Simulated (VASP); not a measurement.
# PtS (P4_2/mmc) in VASP: a series of runs

The runs below take PtS through single point, atomic charges, with PBEsol, PBE.

All numbers are computed with VASP 6.6.1; they aren't measurements. Logs are shortened: lines on timing, memory, paths and dates and some standing lists are left out, and cuts for length are marked.

## (1) The structure

It takes space group P4_2/mmc (No. 131, tetragonal). Conventional cell: a = 3.494 Å, b = 3.494 Å, c = 6.116 Å, α = 90.00°, β = 90.00°, γ = 90.00°. Around Pt (site symmetry mmm) lie 4 S at 2.32 Å. Around S (site symmetry -4m2) lie 4 Pt at 2.32 Å.

The cell comes from a database or a generator and needn't be the stable form of this composition.

## (2) Single point, PBEsol

INCAR

```
PREC = Accurate
ENCUT = 700
EDIFF = 1E-6
ISMEAR = 0
SIGMA = 0.05
LREAL = F
LASPH = T
NELM = 100
ALGO = Normal
ISIF = 2
LWAVE = F
LCHARG = F
GGA = PS
NBANDS = 24
ADDGRID = F
```

KPOINTS

```
Automatic mesh
0
Gamma
  9 9 6
```

POSCAR

```
PtS
1.0
    3.4944617300      0.0000000000      0.0000000000
    0.0000000000      3.4944617300      0.0000000000
    0.0000000000      0.0000000000      6.1162938900
Pt S
2 2
Direct
    0.0000000000      0.5000000000      0.0000000000
    0.5000000000      0.0000000000      0.5000000000
    0.0000000000      0.0000000000      0.2500000000
    0.0000000000      0.0000000000      0.7500000000
```

Potentials or basis: VASP PAW PBE potentials, release 64 (Pt, S).

On the command line:

```bash
> cat potpaw_PBE.64/Pt/POTCAR potpaw_PBE.64/S/POTCAR > POTCAR
> mpirun -np 1 vasp_std > vasp.out
```

OUTCAR:

```text
PREC = Accurate
   ENCUT = 700
   EDIFF = 1E-6
   ISMEAR = 0
   LREAL = F
   LASPH = T
   NELM = 100
   ISIF = 2
   GGA = PS

 Found     60 irreducible k-points:

 Following reciprocal coordinates:
            Coordinates               Weight
  0.000000  0.000000  0.000000      1.000000
  0.111111  0.000000  0.000000      4.000000
  0.222222  0.000000  0.000000      4.000000
  0.333333  0.000000  0.000000      4.000000
  0.444444  0.000000  0.000000      4.000000
  0.111111  0.111111  0.000000      4.000000
   k-points           NKPTS =     60   k-points in BZ     NKDIM =     60   number of bands    NBANDS=     24
   number of dos      NEDOS =    301   number of ions     NIONS =      4
   total plane-waves  NPLWV =  48600
   dimension x,y,z NGX =    30 NGY =   30 NGZ =   54
   dimension x,y,z NGXF=    60 NGYF=   60 NGZF=  108
   ions per type =               2   2
   NGX,Y,Z   is equivalent  to a cutoff of  14.27, 14.27, 14.68 a.u.
   NGXF,Y,Z  is equivalent  to a cutoff of  28.54, 28.54, 29.36 a.u.
 SYSTEM =  unknown system
   PREC   = accura    normal or accurate (medium, high low for compatibility)
   ISTART =      0    job   : 0-new  1-cont  2-samecut
   ICHARG =      2    charge: 1-file 2-atom 10-const
   ISPIN  =      1    spin polarized calculation?
   LNONCOLLINEAR =      F non collinear calculations
   LSORBIT =      F    spin-orbit coupling
   LASPH  =      T    aspherical Exc in radial PAW
   ENCUT  =  700.0 eV  51.45 Ry    7.17 a.u.   7.54  7.54 13.19*2*pi/ulx,y,z
   NELM   =    100;   NELMIN=  2; NELMDL= -5     # of ELM steps
   EDIFF  = 0.1E-05   stopping-criterion for ELM
   LREAL  =      F    real-space projection
   EDIFFG = 0.1E-04   stopping-criterion for IOM
   NSW    =      0    number of steps for IOM
   IBRION =     -1    ionic relax: 0-MD 1-quasi-New 2-CG
   NFREE  =      0    steps in history (QN), initial steepest desc. (CG)
   ISIF   =      2    stress and relaxation
   ISYM   =      2    0-nonsym 1-usesym 2-fastsym
   POTIM  = 0.5000    time-step for ionic-motion
   TEBEG  =    0.0;   TEEND  =   0.0 temperature during run
   PSTRESS=    0.0 pullay stress
   NELECT =      32.0000    total number of electrons
   NUPDOWN=      -1.0000    fix difference up-down
   EMIN   =  10.00;   EMAX   =-10.00  energy-range for DOS
   EFERMI =   0.00;   METHOD = LEGACY
   ISMEAR =     0;   SIGMA  =   0.05  broadening in eV -4-tet -1-fermi 0-gaus
   EFERMI_NEDOS =   21; number of points for ismear=-14 and -15
   IALGO  =     38    algorithm
   IMIX   =      4    mixing-type and parameters
     AMIX     =   0.40;   BMIX     =  1.00
     AMIX_MAG =   1.60;   BMIX_MAG =  1.00
  volume/ion in A,a.u.               =      18.67       126.00
  Fermi-wavevector in a.u.,A,eV,Ry     =   1.234171  2.332244 20.724081  1.523177
  Thomas-Fermi vector in A             =   2.368871
   LORBIT       =      0    0 simple, 1 ext, 2 COOP (PROOUT), +10 PAW based schemes
   GGA     = PS    functional components
   LHFCALC =     F    Hartree Fock is set to
   AEXX    =    0.0000 exact exchange contribution
   IVDW    =     0    specifies the selected vdW correction
   LEPSILON=     F    determine dielectric tensor
   LRPA    =     F    only Hartree local field effects (RPA)
 non-spin polarized calculation
 Gauss-broadening in eV      SIGMA  =   0.05
  energy-cutoff  :      700.00
  volume of cell :       74.69
 maximum number of plane-waves:      3178
 NGX is ok and might be reduce to    30
   NGX = 15   NGY = 15   NGZ = 27

 number of electron      32.0000000 magnetization

 Free energy of the ion-electron system (eV)
  ---------------------------------------------------
  ext. energy  EPLUGINS =         0.00000000
  ---------------------------------------------------
  free energy    TOTEN  =       -24.47125851 eV

  energy without entropy =      -24.47125851  energy(sigma->0) =      -24.47125851

 E-fermi :   6.7662     XC(G=0): -11.0351

 val. band max:        6.4796743977   @ k =   0.4444   0.4444   0.0000
 cond. band min:       6.9886641197   @ k =   0.4444   0.4444   0.0000
 fundamental gap:      0.5089897220
 Fermi energy:         6.7661901378

 k-point     1 :       0.0000    0.0000    0.0000
  band No.  band energies     occupation
      1      -8.8343      2.00000
      2      -6.6758      2.00000
      3      -2.2830      2.00000
      4       0.2878      2.00000
      5       0.2878      2.00000
      6       2.2773      2.00000
[... 16 lines left out ...]
     23      14.1635      0.00000
     24      14.1635      0.00000

 k-point     2 :       0.1111    0.0000    0.0000
  band No.  band energies     occupation
      1      -8.7451      2.00000
      2      -6.7024      2.00000
      3      -2.1607      2.00000
      4       0.3146      2.00000
      5       0.3297      2.00000
      6       2.1261      2.00000
[... 16 lines left out ...]
     23      14.2269      0.00000
     24      14.3725      0.00000

 k-point     3 :       0.2222    0.0000    0.0000
  band No.  band energies     occupation
      1      -8.5060      2.00000
      2      -6.7699      2.00000
      3      -1.8250      2.00000
      4       0.3841      2.00000
      5       0.4845      2.00000
      6       1.2372      2.00000
[... 16 lines left out ...]
     23      14.9037      0.00000
     24      15.5440      0.00000

 k-point     4 :       0.3333    0.0000    0.0000
  band No.  band energies     occupation
      1      -8.2059      2.00000
      2      -6.8467      2.00000
      3      -1.3743      2.00000
      4       0.2501      2.00000
      5       0.4659      2.00000
      6       0.7928      2.00000
[... 16 lines left out ...]
     23      15.4162      0.00000
     24      16.3503      0.00000

 k-point     5 :       0.4444    0.0000    0.0000
  band No.  band energies     occupation
      1      -7.9892      2.00000
      2      -6.8969      2.00000
      3      -0.9501      2.00000
      4      -0.4438      2.00000
      5       0.5211      2.00000
      6       1.2005      2.00000
[... 16 lines left out ...]
     23      15.4951      0.00000
     24      16.0594      0.00000

 k-point     6 :       0.1111    0.1111    0.0000
  band No.  band energies     occupation
      1      -8.6550      2.00000
      2      -6.7284      2.00000
      3      -2.0367      2.00000
      4       0.2548      2.00000
      5       0.4579      2.00000
      6       2.0936      2.00000
[... 16 lines left out ...]
     23      14.4311      0.00000
     24      14.6058      0.00000

 [... further k-points ...]
[... 5 lines left out ...]
  --------------------------------------------------------------------------------------
  -------------------------------------------------------------------------------------
  Total       -1.2090085     -1.2090085     -1.8656873      0.0000000      0.0000000      0.0000000
  in kB      -25.9352836    -25.9352836    -40.0221584      0.0000000      0.0000000      0.0000000
  external PRESSURE =     -30.6309086 kB  Pullay stress =       0.0000000 kB

 VOLUME and BASIS-vectors are now :
 -----------------------------------------------------------------------------
  energy-cutoff  :      700.00
  volume of cell :       74.69
      direct lattice vectors                 reciprocal lattice vectors
     3.494461730  0.000000000  0.000000000     0.286167106  0.000000000  0.000000000
     0.000000000  3.494461730  0.000000000     0.000000000  0.286167106  0.000000000
     0.000000000  0.000000000  6.116293890     0.000000000  0.000000000  0.163497703

 POSITION                                       TOTAL-FORCE (eV/Angst)
 -----------------------------------------------------------------------------------
      0.00000      1.74723      0.00000         0.000000     -0.000000     -0.000000
      1.74723      0.00000      3.05815         0.000000     -0.000000     -0.000000
      0.00000      0.00000      1.52907        -0.000000      0.000000      0.000000
      0.00000      0.00000      4.58722         0.000000     -0.000000     -0.000000
 -----------------------------------------------------------------------------------
    total drift:                                0.000000      0.000000     -0.000000

  FREE ENERGIE OF THE ION-ELECTRON SYSTEM (eV)
  ---------------------------------------------------
  free  energy   TOTEN  =       -24.4712585141 eV

  energy  without entropy=      -24.4712585141  energy(sigma->0) =      -24.47125851
```

It took 1.8 min on 1 thread of Intel Xeon Platinum 8375C at 2.90GHz (Ice Lake), shared host; peak memory 0.3 GiB.

The run converged, but some of its settings lie outside the range that counts as converged, so its numbers aren't taken as properties of the crystal.

Results:

* Free energy: -24.4713 eV
* Pressure: -3.1 GPa
* Band gap on the k mesh: 0.51 eV, direct

Caveat: the PAW data sets were made with another functional, which shifts forces and pressure a little; spin-orbit coupling is left out, which moves the levels of the heavy elements; an odd mesh through Γ misses points on the zone boundary, where band edges often lie.

## (3) Single point, PBEsol

INCAR, as its differences from that of step 2:

```diff
@@ -1,3 +1,3 @@
 PREC = Accurate
-ENCUT = 700
+ENCUT = 550
 EDIFF = 1E-6
```

KPOINTS

```
Automatic mesh
0
Gamma
  11 11 7
```

POSCAR is that of step 2.

Potentials or basis: VASP PAW PBE potentials, release 64 (Pt, S).

On the command line:

```bash
> cat potpaw_PBE.64/Pt/POTCAR potpaw_PBE.64/S/POTCAR > POTCAR
> mpirun -np 1 vasp_std > vasp.out
```

OUTCAR:

```text
PREC = Accurate
   ENCUT = 550
   EDIFF = 1E-6
   ISMEAR = 0
   LREAL = F
   LASPH = T
   NELM = 100
   ISIF = 2
   GGA = PS

 Found     84 irreducible k-points:

 Following reciprocal coordinates:
            Coordinates               Weight
  0.000000  0.000000  0.000000      1.000000
  0.090909  0.000000  0.000000      4.000000
  0.181818  0.000000  0.000000      4.000000
  0.272727  0.000000  0.000000      4.000000
  0.363636  0.000000  0.000000      4.000000
  0.454545  0.000000  0.000000      4.000000
   k-points           NKPTS =     84   k-points in BZ     NKDIM =     84   number of bands    NBANDS=     24
   number of dos      NEDOS =    301   number of ions     NIONS =      4
   total plane-waves  NPLWV =  37632
   dimension x,y,z NGX =    28 NGY =   28 NGZ =   48
   dimension x,y,z NGXF=    56 NGYF=   56 NGZF=   96
   ions per type =               2   2
   NGX,Y,Z   is equivalent  to a cutoff of  13.32, 13.32, 13.05 a.u.
   NGXF,Y,Z  is equivalent  to a cutoff of  26.64, 26.64, 26.09 a.u.
 SYSTEM =  unknown system
   PREC   = accura    normal or accurate (medium, high low for compatibility)
   ISTART =      0    job   : 0-new  1-cont  2-samecut
   ICHARG =      2    charge: 1-file 2-atom 10-const
   ISPIN  =      1    spin polarized calculation?
   LNONCOLLINEAR =      F non collinear calculations
   LSORBIT =      F    spin-orbit coupling
   LASPH  =      T    aspherical Exc in radial PAW
   ENCUT  =  550.0 eV  40.42 Ry    6.36 a.u.   6.68  6.68 11.70*2*pi/ulx,y,z
   NELM   =    100;   NELMIN=  2; NELMDL= -5     # of ELM steps
   EDIFF  = 0.1E-05   stopping-criterion for ELM
   LREAL  =      F    real-space projection
   EDIFFG = 0.1E-04   stopping-criterion for IOM
   NSW    =      0    number of steps for IOM
   IBRION =     -1    ionic relax: 0-MD 1-quasi-New 2-CG
   NFREE  =      0    steps in history (QN), initial steepest desc. (CG)
   ISIF   =      2    stress and relaxation
   ISYM   =      2    0-nonsym 1-usesym 2-fastsym
   POTIM  = 0.5000    time-step for ionic-motion
   TEBEG  =    0.0;   TEEND  =   0.0 temperature during run
   PSTRESS=    0.0 pullay stress
   NELECT =      32.0000    total number of electrons
   NUPDOWN=      -1.0000    fix difference up-down
   EMIN   =  10.00;   EMAX   =-10.00  energy-range for DOS
   EFERMI =   0.00;   METHOD = LEGACY
   ISMEAR =     0;   SIGMA  =   0.05  broadening in eV -4-tet -1-fermi 0-gaus
   EFERMI_NEDOS =   21; number of points for ismear=-14 and -15
   IALGO  =     38    algorithm
   IMIX   =      4    mixing-type and parameters
     AMIX     =   0.40;   BMIX     =  1.00
     AMIX_MAG =   1.60;   BMIX_MAG =  1.00
  volume/ion in A,a.u.               =      18.67       126.00
  Fermi-wavevector in a.u.,A,eV,Ry     =   1.234171  2.332244 20.724081  1.523177
  Thomas-Fermi vector in A             =   2.368871
   LORBIT       =      0    0 simple, 1 ext, 2 COOP (PROOUT), +10 PAW based schemes
   GGA     = PS    functional components
   LHFCALC =     F    Hartree Fock is set to
   AEXX    =    0.0000 exact exchange contribution
   IVDW    =     0    specifies the selected vdW correction
   LEPSILON=     F    determine dielectric tensor
   LRPA    =     F    only Hartree local field effects (RPA)
 non-spin polarized calculation
 Gauss-broadening in eV      SIGMA  =   0.05
  energy-cutoff  :      550.00
  volume of cell :       74.69
 maximum number of plane-waves:      2207
 NGX is ok and might be reduce to    28
   NGX = 13   NGY = 13   NGZ = 23

 number of electron      32.0000005 magnetization

 Free energy of the ion-electron system (eV)
  ---------------------------------------------------
  ext. energy  EPLUGINS =         0.00000000
  ---------------------------------------------------
  free energy    TOTEN  =       -24.47026240 eV

  energy without entropy =      -24.47026240  energy(sigma->0) =      -24.47026240

 E-fermi :   6.7401     XC(G=0): -11.0351

 val. band max:        6.5101418010   @ k =   0.4545   0.4545   0.0000
 cond. band min:       6.9685651716   @ k =   0.4545   0.4545   0.0000
 fundamental gap:      0.4584233706
 Fermi energy:         6.7400615002

 k-point     1 :       0.0000    0.0000    0.0000
  band No.  band energies     occupation
      1      -8.8342      2.00000
      2      -6.6757      2.00000
      3      -2.2828      2.00000
      4       0.2881      2.00000
      5       0.2881      2.00000
      6       2.2776      2.00000
[... 16 lines left out ...]
     23      14.1639      0.00000
     24      14.1639      0.00000

 k-point     2 :       0.0909    0.0000    0.0000
  band No.  band energies     occupation
      1      -8.7740      2.00000
      2      -6.6938      2.00000
      3      -2.2004      2.00000
      4       0.3063      2.00000
      5       0.3155      2.00000
      6       2.1987      2.00000
[... 100 lines left out ...]
 k-point     6 :       0.4545    0.0000    0.0000
  band No.  band energies     occupation
      1      -7.9789      2.00000
      2      -6.8990      2.00000
      3      -0.9170      2.00000
      4      -0.4875      2.00000
      5       0.5240      2.00000
      6       1.2312      2.00000
[... 16 lines left out ...]
     23      15.4915      0.00000
     24      16.0461      0.00000

 [... further k-points ...]
[... 5 lines left out ...]
  --------------------------------------------------------------------------------------
  -------------------------------------------------------------------------------------
  Total       -1.2328294     -1.2328294     -1.8904525      0.0000000      0.0000000      0.0000000
  in kB      -26.4462836    -26.4462836    -40.5534144      0.0000000      0.0000000      0.0000000
  external PRESSURE =     -31.1486606 kB  Pullay stress =       0.0000000 kB

 VOLUME and BASIS-vectors are now :
 -----------------------------------------------------------------------------
  energy-cutoff  :      550.00
  volume of cell :       74.69
      direct lattice vectors                 reciprocal lattice vectors
     3.494461730  0.000000000  0.000000000     0.286167106  0.000000000  0.000000000
     0.000000000  3.494461730  0.000000000     0.000000000  0.286167106  0.000000000
     0.000000000  0.000000000  6.116293890     0.000000000  0.000000000  0.163497703

 POSITION                                       TOTAL-FORCE (eV/Angst)
 -----------------------------------------------------------------------------------
      0.00000      1.74723      0.00000        -0.000000      0.000000      0.000000
      1.74723      0.00000      3.05815        -0.000000      0.000000      0.000000
      0.00000      0.00000      1.52907        -0.000000      0.000000     -0.000000
      0.00000      0.00000      4.58722         0.000000      0.000000      0.000000
 -----------------------------------------------------------------------------------
    total drift:                                0.000000      0.000000      0.000000

  FREE ENERGIE OF THE ION-ELECTRON SYSTEM (eV)
  ---------------------------------------------------
  free  energy   TOTEN  =       -24.4702623999 eV

  energy  without entropy=      -24.4702623999  energy(sigma->0) =      -24.47026240
```

stdout:

```text
POSCAR found type information on POSCAR PtS
 POSCAR found :  2 types and       4 ions
 scaLAPACK will be used
 -----------------------------------------------------------------------------
|                                                                             |
|                                                                             |
|     You enforced a specific xc type in the INCAR file but a different       |
|     I HOPE YOU KNOW WHAT YOU ARE DOING!                                     |
|                                                                             |
 -----------------------------------------------------------------------------

 LDA part: xc-table for (Slater+PW92), standard interpolation
 POSCAR, INCAR and KPOINTS ok, starting setup
 FFT: planning ... GRIDC
 FFT: planning ... GRID_SOFT
 FFT: planning ... GRID
 WAVECAR not read
 entering main loop
```

Run time: 1.7 min. Hardware: 1 thread of Intel Xeon Platinum 8375C at 2.90GHz (Ice Lake), shared host; peak memory 0.28 GiB.

The run converged, but some of its settings lie outside the range that counts as converged, so its numbers aren't taken as properties of the crystal.

Results:

- Free energy: -24.4703 eV
- Pressure: -3.1 GPa
- Band gap on the k mesh: 0.46 eV, direct

Caveat: the PAW data sets were made with another functional, which shifts forces and pressure a little; spin-orbit coupling is left out, which moves the levels of the heavy elements; an odd mesh through Γ misses points on the zone boundary, where band edges often lie.

## (4) Atomic charges, PBE

INCAR

```
  PREC = Accurate
  ENCUT = 520
  EDIFF = 1E-6
  ISMEAR = 0
  SIGMA = 0.02
  LREAL = False
  LASPH = True
  NELM = 80
  ALGO = Normal
  ISIF = 2
  LWAVE = False
  LCHARG = False
  GGA = PE
  LORBIT = 10
```

KPOINTS

```
Automatic mesh
0
Gamma
  8 8 5
```

POSCAR is that of step 3.

On the command line:

```bash
> cat potpaw_PBE.64/Pt/POTCAR potpaw_PBE.64/S/POTCAR > POTCAR
> mpirun -np 1 vasp_std > vasp.out
```

Wall time 52 s (1 thread of Intel Xeon Platinum 8488C (Sapphire Rapids), shared host); peak memory 0.21 GiB.

It converged, with:

| Quantity | Value |
| --- | --- |
| Free energy | -22.1468 eV |
| Pressure | 2.3 GPa |
| Band gap on the k mesh | 0.40 eV, direct |
| Valence electrons inside the program's atomic spheres | Pt 9.44; S 3.66 |

Stress tensor (GPa, compression positive):
```
2.36 0.00 0.00
0.00 2.36 0.00
0.00 0.00 2.04
```

Levels at points of the mesh, in eV from the valence-band top:
| k point | band 13 | band 14 | band 15 | band 16 | band 17 | band 18 | band 19 | band 20 |
| --- | --- | --- | --- | --- | --- | --- | --- | --- |
| (0.00, 0.00, 0.00) | -2.11 | -1.89 | -1.80 | -1.49 | 3.39 | 3.39 | 3.62 | 5.26 |
| (0.50, 0.00, 0.00) | -2.08 | -0.94 | -0.43 | -0.37 | 1.39 | 2.60 | 2.75 | 5.01 |
| (0.50, 0.50, 0.00) | -2.33 | -1.87 | 0.00 | 0.00 | 0.40 | 1.37 | 4.20 | 5.90 |

Caveat: spin-orbit coupling is left out, which moves the levels of the heavy elements; an odd mesh through Γ misses points on the zone boundary, where band edges often lie.

## (5) The reference run

An earlier run on the cell as given: functional PBE; potentials or basis VASP PAW PBE potentials, release 64 (Pt, S); cutoff 520 eV; k mesh 8 × 8 × 5; occupations fermi-dirac, width 0.05 eV; no spin polarisation.

* Pressure: 2.3 GPa
* Band gap on the k mesh: 0.40 eV, direct
